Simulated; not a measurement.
The system is MoSe2.

```
Mo Se
1.0
     1.66007    0.95844    6.85979
    -1.66007    0.95844    6.85979
     0.00000   -1.91688    6.85979
Mo Se
1 2
Direct
  0.66676 0.66676 0.66676
  0.25306 0.25306 0.25306
  0.41384 0.41384 0.41384
```

Measurements of this composition are mostly on another form, of space group No. 194.

Base run:

* Program: an electronic-structure code
* Functional: PBE0
* Potentials or basis: built-in PAW
* Cutoff: 420 eV (not typed: the program's choice for these potentials)
* k mesh: 6 × 6 × 6
* Occupations: fermi-dirac, width 0.05 eV
* Spin: no spin polarisation

Its results: band gap on the k mesh 2.30 eV, indirect (least direct gap 2.52 eV); pressure -2.9 GPa; largest force 0.327 eV/Å.

Problem. The run is repeated on the same cell with these changes: functional from PBE0 to HSE06. What comes out?

Solution. Band gap on the k mesh 1.63 eV, indirect (least direct gap 1.86 eV); pressure -2.8 GPa; largest force 0.337 eV/Å.

Caveats: the PAW data sets come from PBE, with cores solved anew for the run's functional, which leaves a small shift of forces and pressure; the thresholds are loose for stress.

Wall time of the runs with 3 atoms in the input: PBE0 band structure, 2.1 min; HSE06 band structure, 2.4 min. They ran on one NVIDIA H100 GPU, with 2 threads of AMD EPYC 7R13 (Zen 3). The times give a sense of scale, and aren't a controlled comparison. The hosts were shared with other jobs. The program was a development build.
